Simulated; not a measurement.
Crystal: MnSe.

```xyz
2
Lattice="0.0000 2.7343 2.7343 2.7343 0.0000 2.7343 2.7343 2.7343 0.0000" Properties=species:S:1:pos:R:3 pbc="T T T"
Se    2.7343    2.7343    2.7343
Mn    0.0000    0.0000    0.0000
```

The cell is a database's computed one.

```yaml
Program: an electronic-structure code
Task: relaxation of cell and atoms
Functional: BLYP
Dispersion: D4
Potentials_or_basis: all-electron LAPW, scalar-relativistic
Basis_error_allowed: 0.001 eV/atom
k_mesh: 8 × 8 × 8
Occupations: fermi-dirac, width 0.05 eV
Spin: collinear spin, ferromagnetic start
Starting_moments: "[0.0, 4.0] μB"
```

At the start: volume 20.44 Å³/atom.

Problem. Where does the relaxation end?

Solution. Over 4 steps the energy falls by 22.9 meV/atom and the volume is 18.84 Å³/atom (-7.8 %); space group Fm-3m (No. 225, to 0.05 Å); moment 4.53 μB per cell.

Step by step:
| step | energy change (eV) | largest force (eV/Å) | volume (Å³) |
| --- | --- | --- | --- |
| 1 | 0.0000 | 0.0000 | 40.89 |
| 2 | -0.0453 | 0.0000 | 37.37 |
| 3 | -0.0458 | 0.0000 | 37.68 |
| 4 | -0.0458 | 0.0000 | 37.68 |

Final structure:
```xyz
2
Lattice="0.0000 2.6609 2.6609 2.6609 0.0000 2.6609 2.6609 2.6609 0.0000" Properties=species:S:1:pos:R:3 pbc="T T T"
Se    2.6609    2.6609    2.6609
Mn    0.0000    0.0000    0.0000
```

Caveat: a cell with one magnetic atom can't hold antiferromagnetic order, which such compounds often take.

Time and hardware: the BLYP+D4 cell relaxation behind this (2 atoms in its input) took 41 s of wall time on 2 threads of Arm Neoverse V1, with a peak memory of 0.41 GiB. The command was `dft run input.yaml --threads 2 --pin off --max-ram 6144MiB --backend cpu --events-out ev --progress --plain --runs-dir out`. The host was shared, so the time is rough. The program was a development build.
